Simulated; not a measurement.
# NMR crystallography of Al2O3 with Ge replacing Al: given against relaxed positions

Start: a supercell of Al2O3 (corundum type, R-3c) built from a refined structure from the COD, with all atoms left at the host's positions.

```cif
data_Al15GeO24
_symmetry_space_group_name_H-M 'R3:H'
_symmetry_Int_Tables_number 146
_cell_length_a 9.5210
_cell_length_b 9.5210
_cell_length_c 12.9956
_cell_angle_alpha 90.000
_cell_angle_beta 90.000
_cell_angle_gamma 120.000
loop_
_atom_site_label
_atom_site_type_symbol
_atom_site_symmetry_multiplicity
_atom_site_Wyckoff_symbol
_atom_site_fract_x
_atom_site_fract_y
_atom_site_fract_z
Ge Ge 3 a 0.0000 0.0000 0.3522
Al2 Al 9 b 0.1667 0.8333 0.6855
Al5 Al 3 a 0.0000 0.0000 0.1478
Al6 Al 9 b 0.1667 0.8333 0.4812
Al9 Al 3 a 0.0000 0.0000 0.6478
Al10 Al 9 b 0.8333 0.1667 0.3145
Al13 Al 3 a 0.0000 0.0000 0.8522
Al14 Al 9 b 0.8333 0.1667 0.5188
O17 O 9 b 0.8200 0.9867 0.5833
O18 O 9 b 0.3200 0.4867 0.5833
O19 O 9 b 0.1533 0.1533 0.2500
O20 O 9 b 0.3200 0.9867 0.5833
O29 O 9 b 0.1800 0.0133 0.4167
O30 O 9 b 0.6800 0.5133 0.4167
O31 O 9 b 0.8467 0.8467 0.7500
O32 O 9 b 0.6800 0.0133 0.4167
```

One atom of each set is listed; the run and its k-mesh use a cell of 40 atoms with edges of 7.00, 7.00, 7.00 Å.

Computed with an electronic-structure code: DFT, PBE, plane waves and PAW, scalar-relativistic, collinear spin, 420 eV cutoff, Γ-centred 3×3×3 k-points, Fermi–Dirac smearing 0.01 eV. Start moments as typed (μB): 1 on each Ge, none on the rest.

The largest force at the start is 2.9 eV/Å. Relaxing the ions at fixed cell moves them by 0.155 Å at most (atom 37, O) and 0.057 Å rms.

| site | moved (Å) | first shell before | first shell after | V_zz before (10²¹ V/m²) | η before |
| --- | --- | --- | --- | --- | --- |
| Ge | 0.115 | 6 O at 1.85–1.97 Å | 6 O at 1.96–2.13 Å | 1.65 | 0.00 |
| Al6 | 0.044 | 6 O at 1.85–1.97 Å | 6 O at 1.83–1.97 Å | 0.58 | 0.22 |
| Al10 | 0.033 | 6 O at 1.85–1.97 Å | 6 O at 1.84–1.96 Å | 0.58 | 0.15 |
| Al14 | 0.016 | 6 O at 1.85–1.97 Å | 6 O at 1.83–2.00 Å | 0.62 | 0.31 |
| O19 | 0.088 | 3 Al at 1.85–1.97 Å, 1 Ge at 1.97 Å | 3 Al at 1.83–1.96 Å, 1 Ge at 2.13 Å | -3.89 | 0.43 |
| O20 | 0.019 | 4 Al at 1.85–1.97 Å | 4 Al at 1.84–1.97 Å | -3.91 | 0.49 |
| O29 | 0.155 | 3 Al at 1.85–1.97 Å, 1 Ge at 1.85 Å | 3 Al at 1.83–1.96 Å, 1 Ge at 1.96 Å | -4.48 | 0.76 |
| O30 | 0.028 | 4 Al at 1.85–1.97 Å | 4 Al at 1.84–1.99 Å | -3.92 | 0.49 |
| O31 | 0.019 | 4 Al at 1.85–1.97 Å | 4 Al at 1.85–1.97 Å | -3.87 | 0.51 |
| O32 | 0.031 | 4 Al at 1.85–1.97 Å | 4 Al at 1.86–2.00 Å | -3.84 | 0.51 |

Question: How do the gradients change?

Answer: 

| site | V_zz after | η after | change of V_zz |
| --- | --- | --- | --- |
| Ge | 3.18 | 0.00 | +1.53 |
| Al6 | 0.56 | 0.93 | -0.02 |
| Al10 | 0.54 | 0.98 | -0.04 |
| Al14 | -1.08 | 0.66 | – |
| O19 | -3.76 | 0.54 | +0.13 |
| O20 | -3.57 | 0.40 | +0.34 |
| O29 | -4.14 | 0.69 | +0.34 |
| O30 | -3.59 | 0.68 | +0.33 |
| O31 | -3.67 | 0.71 | +0.20 |
| O32 | -4.10 | 0.48 | -0.26 |

The largest change of V_zz along a kept axis is on Ge, from 1.65 to 3.18. In per cent, |V_zz| changes by -9 to +7 on O (all sites that start above 2). Where |V_zz| stays above 0.1 and the axes keep their order, η moves most on Al10, from 0.15 to 0.98. On Al14 the largest principal value lies along another axis in the second run, so the two V_zz can't be compared directly. The table leaves out 6 of the 16 sites, with |V_zz| up to 3.99; their tensors move by 0.36 at most along any direction. The statements above cover all sites. The electronic state changes along with the positions (a gap opens), so the changes aren't those of geometry alone.

The defect repeats with the cell of 40 atoms, so it feels its images: sites between two images don't show the values beside a lone defect, and zeros or small values of η there can come from the images' arrangement. Al and O carry a gradient in the pure host already, so the values there aren't the defect's effect alone. The run lost most of its start moments on Ge; a state with other moments may lie lower.
Before: The defect cell has no gap above 0.1 eV on its mesh, so the values can hang on the smearing and the k-mesh. The cell keeps the host's lattice, where the PBE pressure is 14 GPa. The neighbours have not yet relaxed around the defect (largest force 2.9 eV/Å), so a real crystal will differ.
After: The relaxation keeps the site symmetry 3 of the start, so the impurity can move only along its axis; a start off the site could end lower. With a gap of 0.2 eV on this mesh, small gradients can still move by 0.1 × 10²¹ V/m² or more as the k-mesh gets denser. The cell keeps the host's lattice, where the PBE pressure is 13 GPa.

Cost: of two timed runs behind this (inputs of 40 atoms), the shorter needed 3.3 min of wall time and the longer 7.4 min, on one thread of Arm Neoverse V1. Launch command: `dft run input.yaml --threads 1 --pin off --max-ram 3072MiB --backend cpu --events-out ev --progress --plain --runs-dir out`. The machines were shared with other jobs. The program was a development build.
